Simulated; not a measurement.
How the vibrations of In2Au change with volume

Computed with DFT LDA, scalar-relativistic, plane waves, PAW. Plane waves to 420 eV; Γ-centred k mesh 12×12×12; Fermi-Dirac smearing of 0.15 eV. No spin polarisation. Phonons by linear response, acoustic sum rule imposed.

Relaxed structure:
```xyz
3
Lattice="0.0000 3.2342 3.2342 3.2342 0.0000 3.2342 3.2342 3.2342 0.0000" Properties=species:S:1:pos:R:3 pbc="T T T"
In    1.6171    1.6171    1.6171
In    4.8512    4.8512    4.8512
Au    0.0000    0.0000    0.0000
```

In a metal, frequencies depend on the k mesh and the smearing, soft modes most. Spin–orbit coupling is left out, which can shift energies with elements as heavy as these.

Cells at 0.98 and 1.02 times the equilibrium volume were relaxed in shape and atoms as far as symmetry leaves them free; γ = −d ln ν / d ln V, modes matched by rank.

Question: Give the optical frequencies at Γ (cm⁻¹) at the three volumes and the mode Grüneisen parameters.

Answer:
```json
{"0.98 V": "126", "V": "120", "1.02 V": "115", "γ": "2.12", "degeneracy": "3"}
{"0.98 V": "133", "V": "126", "1.02 V": "120", "γ": "2.50", "degeneracy": "3"}
```

Question: What pressures hold the two strained cells, and what bulk modulus follows?

Answer: 1.66 GPa at 0.98 V and -1.45 GPa at 1.02 V, so B = −dP/d ln V ≈ 78 GPa.

Wall times, where recorded: LDA single point (2 runs, 3 atoms), 6.1 to 6.2 s each; LDA cell relaxation (3 atoms), 22 s; LDA phonon run (3 runs), 74 to 84 s each. They ran on one thread of Arm Neoverse V2. The times give a sense of scale, and aren't a controlled comparison. The hosts were shared, and the program was a development build.
